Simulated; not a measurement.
# TiCd: course of a relaxation

These are results of DFT r2SCAN, scalar-relativistic, plane waves, PAW, not measurements. (500 eV cutoff, 18×18×6 k-mesh, Gaussian smearing of 0.10 eV, no spin polarisation)

What was changed: biaxial strain in the a-b plane, c and atoms relaxed: -2.0 %.

Command:

```bash
dft run input.yaml --threads 1 --pin off --max-ram 2560MiB --backend cpu --events-out ev --progress --plain --runs-dir out
```

Input:

```yaml
crystal:
  lattice:
    - [2.8256963993, 0.0, 0.0]
    - [0.0, 2.8256963993, 0.0]
    - [0.0, 0.0, 9.1272564438]
  atoms:
    - { symbol: Ti, position: [0.0, 0.5, 0.6088624715] }
    - { symbol: Ti, position: [0.5, 0.0, 0.3911375285] }
    - { symbol: Cd, position: [0.0, 0.5, 0.1334238378] }
    - { symbol: Cd, position: [0.5, 0.0, 0.8665761622] }
basis:
  ecutwfc: 500
kpoints:
  mp_grid: { grid: [18, 18, 6] }
hamiltonian:
  xc: r2scan
scf:
  occupations: { method: gaussian, width: 0.1 }
output:
  forces: true
  stress: true
  eigenvalues: true
relax:
  adjacent_minimum: "off"
  f_tol: 0.008
  max_steps: 40
  cell: { stress_tol: 0.015, fix: [a, b, gamma] }
```

F is the free energy. Steps run on the plane waves of an earlier cell, but the last one, and at times one on the way, on a freshly chosen basis, so a repeated geometry can differ a little in energy. The held parts of the cell keep their stress, so P needn't end at zero.

Steps:

```
step F − F(1) (eV) largest force component (eV/Å) V (Å³/atom) P (GPa)
   1         0.0000                           0.046       18.219     2.99
   2         0.0003                           0.055       18.319     2.35
   3        -0.0003                           0.001       18.267     2.69
   4        -0.0003                           0.001       18.273     2.65
   5        -0.0005                           0.001       18.273     2.65
```

Relaxed structure:

```yaml
crystal:
  lattice:
    - [2.82570, 0.00000, 0.00000]
    - [0.00000, 2.82570, 0.00000]
    - [0.00000, 0.00000, 9.15434]
  atoms:
    - { symbol: Ti, position: [0.00000, 0.50000, 0.60905] }
    - { symbol: Ti, position: [0.50000, 0.00000, 0.39095] }
    - { symbol: Cd, position: [0.00000, 0.50000, 0.13360] }
    - { symbol: Cd, position: [0.50000, 0.00000, 0.86640] }
```

The structure is tetragonal, space group P4/nmm (No. 129). The conventional cell has a = 2.826 Å, b = 2.826 Å, c = 9.154 Å, α = 90.00°, β = 90.00°, γ = 90.00°. Ti (site symmetry 4mm) is surrounded by 8 Ti at 2.82 to 2.83 Å and 4 Cd at 3.09 Å. Around Cd (site symmetry 4mm) lie 8 Cd at 2.83 to 3.16 Å and 4 Ti at 3.09 Å.

The run converged. The run took 6.5 min on 1 thread of Arm Neoverse V1 (shared host), peak memory 0.96 GiB.